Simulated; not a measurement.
# ZrTiN2 (R-3m): settings compared

One crystal, ZrTiN2, is run at these levels: PBEsol, PBEsol+U; tasks: density of states.

All numbers are computed with an electronic-structure code; they aren't measurements. Logs are shortened: lines on timing, memory, paths and dates and some standing lists are left out, and cuts for length are marked.

**1. The structure**

Symmetry: R-3m, No. 166, trigonal system. Conventional cell: a = 3.148 Å, b = 3.148 Å, c = 15.354 Å, α = 90.00°, β = 90.00°, γ = 120.00°. Around Zr (site symmetry -3m) lie 6 N at 2.28 Å. Ti (site symmetry -3m) is surrounded by 6 N at 2.17 Å. N (site symmetry 3m) is surrounded by 3 Ti at 2.17 Å and 3 Zr at 2.28 Å.

The cell comes from a database or a generator and needn't be the stable form of this composition.

**2. Density of states, PBEsol**

Input file input.yaml:

```yaml
crystal:
  lattice:
    - [1.5739121241, 0.9086985885, 5.1181518042]
    - [-1.5739121241, 0.9086985885, 5.1181518042]
    - [0.0, -1.8173971771, 5.1181518042]
  atoms:
    - { symbol: Zr, position: [0.5, 0.5, 0.5] }
    - { symbol: Ti, position: [0.0, 0.0, 0.0] }
    - { symbol: "N", position: [0.256326, 0.256326, 0.256326] }
    - { symbol: "N", position: [0.743674, 0.743674, 0.743674] }
kpoints:
  mp_grid: { grid: [10, 10, 10] }
scf:
  occupations: { method: fermi_dirac, width: 0.05 }
hamiltonian:
  xc: pbesol
  pseudopotentials: { kind: all_electron, lapw: { basis_error: 0.002 } }
output:
  forces: true
  stress: true
  eigenvalues: true
  dos: { projected: false, de: 0.1, e_range: [-10, 8] }
```

Potentials or basis: all-electron LAPW, scalar-relativistic.

Started as:

```console
dft run input.yaml --threads 2 --pin off --max-ram 8192MiB --backend cpu --events-out ev --progress --plain --runs-dir out
```

Output:

```text
Warning: RAYON_NUM_THREADS=2 ignored (pool sized by the plan → 2); use --threads N
LAPW: plane waves up to 8.898 Å⁻¹, error target 2.0e-3 eV per atom; small_component_spin mean_spin; N in spheres of 0.975 Å, 7 of its electrons in bands, Dirac shells []; Ti in spheres of 1.193 Å, 18 of its electrons in bands, Dirac shells []; Zr in spheres of 1.193 Å, 30 of its electrons in bands, Dirac shells [] (how accurate: hamiltonian.pseudopotentials.lapw.basis_error, Limitations)
Engine: dft, aarch64-unknown-linux-gnu
Pseudopotentials: kind: all_electron
Pseudopotential: Zr, LAPW, valence charge 30, lapw/all_electron/scalar/gaussian/Zr, Koelling and Harmon's equation, gaussian nucleus
Pseudopotential: Ti, LAPW, valence charge 18, lapw/all_electron/scalar/gaussian/Ti, Koelling and Harmon's equation, gaussian nucleus
Pseudopotential: N, LAPW, valence charge 7, lapw/all_electron/scalar/gaussian/N, Koelling and Harmon's equation, gaussian nucleus
Functional definition: PBEsol
  exchange = pbesol_x
  correlation = pbesol_c
Crystal: 4 atoms, lattice volume = 43.920 Å³
Basis set: ecut = 301.6379436201879 eV, 525 PW (Γ), FFT grids on a1−a3, a2−a3, a3, exchange–correlation at level 2
Bands: 38, of which v1, the nominal top of the filled ones, is band 31 counted from 1 (30 counted from 0)
Symmetry: 12 space group operations
Space group: R-3m (ITA 166), of the structure as read, at distance tolerance 3.5e-5 Å
k-points: 116 of 1000
Non-local potential: Zr, projectors of the file, none
Non-local potential: Ti, projectors of the file, none
Non-local potential: N, projectors of the file, none
Initial density: superposition of atomic densities (chi_scale 0.1, normalization cell, long waves kept (reshape's long-wave potential 0.08 eV rms))
Initial wavefunctions: plane waves of lowest kinetic energy (no species holds an atomic orbital)
Functional: x = pbesol(κ = 0.804, μ = 0.12345679012345678), c = pbesol(β = 0.046)
iter 1 solved again at ethr=1.59e-2 eV; its pass at ethr=1.00e-1 eV (dr2=9.89e0 eV) is discarded
SCF iter   1: F=—  HF=-124060.285012 eV  |F-HF|=—  |Δ(HF+E_count)|=         —  Δρ=1.32e-1  dr2=9.88e0  ethr=1.59e-2  ⟨swp⟩=2.0  Hψ=28473  notcnv=0
preconditioner: auto → Kerker (q_TF=auto, 2.890 Å⁻¹)  [metal: Δε(μ)=0.024 eV  Ē_g=15.672 eV  σ=0.050 eV  W_gap=0.12  n_scr=22 (ndim 8)  ℏωp=27.4 eV  f_vac=0.000  D(μ)=1.21/eV (n_scr^D=2)]
SCF iter   2: F=—  HF=-124057.352120 eV  |F-HF|=—  |Δ(HF+E_count)|=    2.93e0  Δρ=6.06e-2  dr2=3.94e0  ethr=1.59e-2  ⟨swp⟩=3.0  Hψ=12542  notcnv=0
SCF iter   3: F=—  HF=-124056.452908 eV  |F-HF|=—  |Δ(HF+E_count)|=   8.99e-1  Δρ=4.27e-2  dr2=1.14e0  ethr=6.36e-3  ⟨swp⟩=2.5  Hψ=12910  notcnv=0
SCF iter   4: F=—  HF=-124056.250972 eV  |F-HF|=—  |Δ(HF+E_count)|=         —  Δρ=2.47e-2  dr2=3.95e-1  ethr=1.84e-3  ⟨swp⟩=2.0  Hψ=13235  notcnv=0
the basis was enlarged: its passes take 30.7 KiB over the memory plan, 2 of 2 planned eigensolver slots
SCF iter   5: F=—  HF=-124056.218044 eV  |F-HF|=—  |Δ(HF+E_count)|=   3.29e-2  Δρ=1.02e-2  dr2=6.62e-2  ethr=6.38e-4  ⟨swp⟩=2.0  Hψ=13740  notcnv=0
SCF iter   6: F=—  HF=-124056.199759 eV  |F-HF|=—  |Δ(HF+E_count)|=   1.83e-2  Δρ=4.81e-3  dr2=2.23e-2  ethr=1.07e-4  ⟨swp⟩=2.6  Hψ=13907  notcnv=0
SCF iter   7: F=—  HF=-124056.196337 eV  |F-HF|=—  |Δ(HF+E_count)|=   3.42e-3  Δρ=3.33e-3  dr2=1.04e-2  ethr=3.60e-5  ⟨swp⟩=2.0  Hψ=13055  notcnv=0
iter 8 solved again at ethr=1.41e-6 eV; its pass at ethr=1.67e-5 eV (dr2=8.76e-4 eV) is discarded
SCF iter   8: F=—  HF=-124056.193836 eV  |F-HF|=—  |Δ(HF+E_count)|=   2.50e-3  Δρ=1.03e-3  dr2=8.75e-4  ethr=1.41e-6  ⟨swp⟩=2.0  Hψ=21821  notcnv=0
SCF iter   9: F=—  HF=-124056.193597 eV  |F-HF|=—  |Δ(HF+E_count)|=   2.39e-4  Δρ=2.14e-4  dr2=2.07e-5  ethr=1.41e-6  ⟨swp⟩=2.0  Hψ=13056  notcnv=0
SCF iter  10: F=—  HF=-124056.193599 eV  |F-HF|=—  |Δ(HF+E_count)|=   1.75e-6  Δρ=1.22e-4  dr2=1.07e-5  ethr=3.33e-8  ⟨swp⟩=2.0  Hψ=13058  notcnv=0
SCF iter  11: F=—  HF=-124056.193597 eV  |F-HF|=—  |Δ(HF+E_count)|=   1.48e-6  Δρ=2.59e-5  dr2=3.93e-7  ethr=1.73e-8  ⟨swp⟩=2.0  Hψ=13056  notcnv=0
SCF iter  12: F=-124056.193597 eV  HF=-124056.193597 eV  |F-HF|=1.16e-8  |Δ(HF+E_count)|=   1.67e-7  Δρ=8.27e-6  dr2=2.49e-8  ethr=6.34e-10  ⟨swp⟩=2.4  Hψ=13127  notcnv=0
SCF 1 converged in 12 iterations: F = -124056.193597 eV  dr2 = 2.49e-8
SCF converged after 12 iterations
Free energy (F): -124056.193597 eV
Harris-Foulkes:  -124056.193597 eV  (|F-HF|=1.16e-8)
Internal energy: -124056.182049 eV  (E = F + TS)
E sigma→0 (E₀):  -124056.187823 eV
Entropy (-TS):   -0.011548 eV (-2.887 meV/atom)
Fermi energy:    18.049251 eV
--- Per-component energies (eV) ---
  E_band       = -8082.759520
  E_kinetic    = 127471.282705
  E_xc         = -4542.667483
  E_electrostatic = -246984.797271  (all electrons and nuclei)
  E_smearing   = -0.011548  (= −TS)
  E_closure    = 0.000000  (closes the sum)
  E_atoms      = -124016.423388  (free atoms, spherical and without spin; not in F)
  Σ components = -124056.193597   (vs F -124056.193597, Δ=0.00e0)
  Basis errors (estimates in eV, not in F): energy 5.8e-4 per atom: plane waves 5.1e-4 (2.9e-4 summed), levels above the bands 4.0e-38, relativity 2.6e-8, radial functions 6.6e-5, core shells 4.8e-7; eigenvalues (radial functions only) 2.8e-6; not estimated: angular momenta, meshes, grids; target (lapw.basis_error) 2.0e-3; muffin-tin radii N 0.975 Å, Ti 1.193 Å, Zr 1.193 Å
--- Forces (eV/Å), atoms counted from 1 ---
  atom   1  Zr     0.00000000     0.00000000     0.00000000
  atom   2  Ti    -0.00000000     0.00000000     0.00000000
  atom   3  N     -0.00000000     0.00000000    -0.20127724
  atom   4  N      0.00000000    -0.00000000     0.20127724
  max |Σ_I F_I| component: 5.55e-17 eV/Å
--- Stress (GPa, compression-positive) ---
      -10.559703       0.000000      -0.000000
        0.000000     -10.559703      -0.000000
       -0.000000      -0.000000      -9.918111
  P = ⅓ Tr σ = -10.3458 GPa (-103.458 kbar)
--- Band table (eV; the first three rows and the last of 116) ---
  k-point 0: bands = ["-421.1206", "-421.1206", "-421.0965", "-380.5654", "-357.7106", "-357.7106", "-293.6944", "-293.6938", "-293.6938", "-151.1254", "-151.1254", "-151.1227", "-151.1225", "-151.1225", "-39.5466", "-31.2462", "-15.9735", "-15.7883", "-15.7883", "-9.5771", "-8.9126", "-8.9126", "1.6049", "4.0031", "10.3744", "12.6054", "12.6054", "15.7853", "15.7853", "15.8642", "17.5430", "17.5430", "17.5685", "19.0192", "19.0192", "20.4547", "20.5825", "20.5825"]
  k-point 1: bands = ["-421.1206", "-421.1206", "-421.0965", "-380.5654", "-357.7106", "-357.7106", "-293.6944", "-293.6938", "-293.6938", "-151.1254", "-151.1254", "-151.1227", "-151.1225", "-151.1225", "-39.5431", "-31.2338", "-15.9656", "-15.8187", "-15.7948", "-9.5551", "-9.0265", "-8.9353", "1.7797", "3.8797", "10.6191", "12.6937", "12.7062", "14.7894", "15.3946", "15.3957", "17.4753", "17.9920", "18.0329", "19.2487", "19.6139", "20.3746", "20.4580", "20.5602"]
  k-point 2: bands = ["-421.1206", "-421.1206", "-421.0965", "-380.5654", "-357.7106", "-357.7106", "-293.6944", "-293.6938", "-293.6938", "-151.1254", "-151.1254", "-151.1227", "-151.1225", "-151.1225", "-39.5340", "-31.2009", "-15.9454", "-15.8973", "-15.8119", "-9.4971", "-9.3124", "-8.9942", "2.2214", "3.6121", "11.1865", "12.8905", "12.9140", "13.2840", "14.6024", "14.7619", "17.3133", "18.7433", "18.8804", "19.3702", "19.8163", "20.3280", "20.6978", "21.0856"]
  k-point 115: bands = ["-421.1206", "-421.1206", "-421.0965", "-380.5654", "-357.7106", "-357.7106", "-293.6944", "-293.6938", "-293.6938", "-151.1254", "-151.1254", "-151.1227", "-151.1225", "-151.1225", "-39.5464", "-31.2472", "-15.9565", "-15.7882", "-15.7882", "-9.6313", "-8.9133", "-8.9133", "2.6722", "2.7350", "12.5671", "12.6977", "13.5868", "13.5868", "13.8577", "13.8577", "18.3914", "18.3914", "18.5710", "18.8158", "19.3750", "19.3750", "21.4714", "21.4714"]
```

Run time: 35 s. Hardware: 2 threads of Arm Neoverse V2, shared host; peak memory 0.72 GiB.

What came out:

```yaml
Free_energy: -124056.1936 eV
Pressure: -10.3 GPa
Largest_force: 0.201 eV/Å
Band_gap_on_the_k_mesh: none (metal or under the smearing width)
```

Forces on the atoms (eV/Å):
```
Zr   0.000  0.000  0.000
Ti   0.000  0.000  0.000
N    0.000  0.000 -0.201
N    0.000  0.000  0.201
```

Stress tensor (GPa, compression positive):
```
-10.56   0.00   0.00
  0.00 -10.56   0.00
  0.00   0.00  -9.92
```

Levels at points of the mesh, in eV from the Fermi level:
```csv
k point,band 27,band 28,band 29,band 30,band 31,band 32,band 33,band 34,band 35,band 36
"(0.00, 0.00, 0.00)",-5.44,-2.26,-2.26,-2.19,-0.51,-0.51,-0.48,0.97,0.97,2.41
"(0.00, 0.00, -0.50)",-5.50,-4.60,-4.47,-4.31,-0.44,-0.35,1.62,1.82,3.59,3.91
"(0.00, -0.50, -0.50)",-5.38,-5.06,-3.22,-3.16,-3.04,1.52,1.74,2.32,2.34,3.67
"(-0.50, -0.50, -0.50)",-4.46,-4.46,-4.19,-4.19,0.34,0.34,0.52,0.77,1.33,1.33
```

States per cell in windows of 1 eV (zero at the Fermi level; states under -8 eV left out):
| from (eV) | total |
| --- | --- |
| -8.0 | 0.29 |
| -7.0 | 2.00 |
| -6.0 | 3.27 |
| -5.0 | 4.54 |
| -4.0 | 1.78 |
| -3.0 | 0.26 |
| -2.0 | 0.58 |
| -1.0 | 1.16 |
| 0.0 | 1.99 |
| 1.0 | 3.82 |
| 2.0 | 3.39 |
| 3.0 | 3.82 |
| 4.0 | 1.12 |
| 5.0 | 0.00 |
| 6.0 | 0.00 |
| 7.0 | 0.00 |

Caveat: the density of states is complete only up to the lowest level of the last band computed.

**3. Density of states, PBEsol+U**

Edit input.yaml of step 2 so:

```diff
@@ -17,2 +17,6 @@
   pseudopotentials: { kind: all_electron, lapw: { basis_error: 0.002 } }
+  hubbard:
+    sites: [{ species: Ti, l: d, u_eff: 2 }, { species: Zr, l: d, u_eff: 2 }]
+    double_counting: fll
+    projectors: ortho-atomic
 output:
@@ -22 +26,2 @@
   dos: { projected: false, de: 0.1, e_range: [-10, 8] }
+  hubbard: {}
```

Potentials or basis: all-electron LAPW, scalar-relativistic.

Started as:

```console
dft run input.yaml --threads 2 --pin off --max-ram 8192MiB --backend cpu --events-out ev --progress --plain --runs-dir out
```

Wall time 44 s (2 threads of Arm Neoverse V2, shared host); peak memory 0.83 GiB.

The run converged. Its results:

| Quantity | Value |
| --- | --- |
| Free energy | -124052.1773 eV |
| Pressure | -7.8 GPa |
| Largest force | 0.203 eV/Å |
| Band gap on the k mesh | none (metal or under the smearing width) |

Forces on the atoms (eV/Å):
```
Zr   0.000  0.000  0.000
Ti   0.000  0.000  0.000
N    0.000  0.000 -0.203
N    0.000  0.000  0.203
```

Stress tensor (GPa, compression positive):
```
-8.00  0.00  0.00
 0.00 -8.00  0.00
 0.00  0.00 -7.53
```

Levels at points of the mesh, in eV from the Fermi level:
| k point | band 28 | band 29 | band 30 | band 31 | band 32 | band 33 | band 34 | band 35 |
| --- | --- | --- | --- | --- | --- | --- | --- | --- |
| (0.00, 0.00, 0.00) | -2.40 | -2.40 | -2.32 | -0.46 | -0.46 | -0.45 | 1.02 | 1.02 |
| (0.00, 0.00, -0.50) | -4.68 | -4.58 | -4.38 | -0.44 | -0.36 | 1.64 | 1.78 | 3.54 |
| (0.00, -0.50, -0.50) | -5.27 | -3.32 | -3.21 | -3.16 | 1.55 | 1.71 | 2.31 | 2.35 |
| (-0.50, -0.50, -0.50) | -4.51 | -4.25 | -4.25 | 0.37 | 0.37 | 0.45 | 0.75 | 1.35 |

States per cell in windows of 0.5 eV (zero at the Fermi level; states under -8 eV left out):
```
from (eV)  total
     -8.0   0.09
     -7.5   0.43
     -7.0   1.29
     -6.5   0.94
     -6.0   1.02
     -5.5   2.80
     -5.0   2.47
     -4.5   1.62
     -4.0   0.99
     -3.5   0.29
     -3.0   0.10
     -2.5   0.13
     -2.0   0.24
     -1.5   0.40
     -1.0   0.53
     -0.5   0.67
      0.0   0.97
      0.5   1.15
      1.0   1.90
      1.5   1.95
      2.0   1.80
      2.5   1.76
      3.0   2.17
      3.5   1.41
      4.0   0.90
      4.5   0.00
      5.0   0.00
      5.5   0.00
      6.0   0.00
      6.5   0.00
```

Caveat: U without spin polarisation on a metal has little footing; the density of states is complete only up to the lowest level of the last band computed.

[end of part 1 of 2]
